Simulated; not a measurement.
TlBr, 2 atoms in the cell. Symmetry: Pm-3m, No. 221, cubic system. Conventional cell: a = 3.980 Å, b = 3.980 Å, c = 3.980 Å, α = 90.00°, β = 90.00°, γ = 90.00°. Tl (site symmetry m-3m) is surrounded by 8 Br at 3.45 Å. Br (site symmetry m-3m) is surrounded by 8 Tl at 3.45 Å. 

* Program: an electronic-structure code
* Task: relaxation of cell and atoms
* Functional: PBEsol
* Potentials or basis: all-electron LAPW, scalar-relativistic
* Basis error allowed: 0.001 eV/atom
* k mesh: 7 × 7 × 7
* Occupations: fermi-dirac, width 0.05 eV
* Spin: no spin polarisation

Potentials or basis: all-electron LAPW, scalar-relativistic.

Command:

```console
$ dft run input.yaml --threads 1 --pin off --max-ram 3072MiB --backend cpu --events-out ev --progress --plain --runs-dir out
```

Hardware: 1 thread of Intel(R) Xeon(R) Processor @ 2.50GHz (Skylake/Cascade Lake), on a shared host.

Task: Estimate the wall time of this run.

Result: Wall time 28 s on 1 thread of Intel(R) Xeon(R) Processor @ 2.50GHz (Skylake/Cascade Lake) (shared host), peak memory 0.31 GiB. Counts: scf iterations 28, plane waves 251, k points 20, bands 36, ion steps 5.
